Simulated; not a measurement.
**MnRu: moving Ru off its site**

MnRu, P-6m2, a = 2.641 Å, c = 4.100 Å. The structure is a Materials Project entry; whether it is the stable form wasn't checked. The program: PBE, PAW, 420 eV, Γ-centred 24×24×14 mesh on 2 atoms, Gaussian smearing 0.15 eV; no spin polarisation.

```
Mn Ru
1.0
     2.64094    0.00000    0.00000
    -1.32047    2.28713    0.00000
     0.00000    0.00000    4.10032
Mn Ru
1 1
Direct
  0.66667 0.33333 0.50000
  0.33333 0.66667 0.00000
```

Atom 2 (Ru) moves by x along the unit vector (1.000, 0.000, 0.000), with its periodic images; all else is held. y is the free energy of the cell over the start, F the force along the path summed over the moved atoms. Symmetry makes y even in x.

| x (Å) | y (meV) | F (eV/Å) |
| --- | --- | --- |
| -0.200 | ? | ? |
| -0.100 | 23.5 | 0.47 |
| 0.000 | 0.0 | 0.00 |
| 0.050 | 5.9 | -0.24 |
| 0.150 | 53.1 | -0.71 |
| 0.175 | 72.3 | -0.83 |

Question: Fit y = c2 x² + c4 x⁴ to the energies of the other rows, give the force constant, and predict energy and force of the missing row.

Answer: Least squares on the rows shown. y = 2350 x² + 358.3 x⁴. The force constant is 2 c2 = 4.70 eV/Å² (for all images moving together, not for a lone atom). The force −dy/dx at the missing row is 0.95 eV/Å (computed 0.94). At x = -0.200 the fit asked for gives 94.6 meV. The run gave 94.4 meV, so the fit is 0.2 meV too high, a small miss on the scale of the series.

Spin polarisation was left out, and a magnetic state may lie lower.

Cost: 6 runs of about 6.7 core-minutes in all, on Arm Neoverse V2 (shared hosts).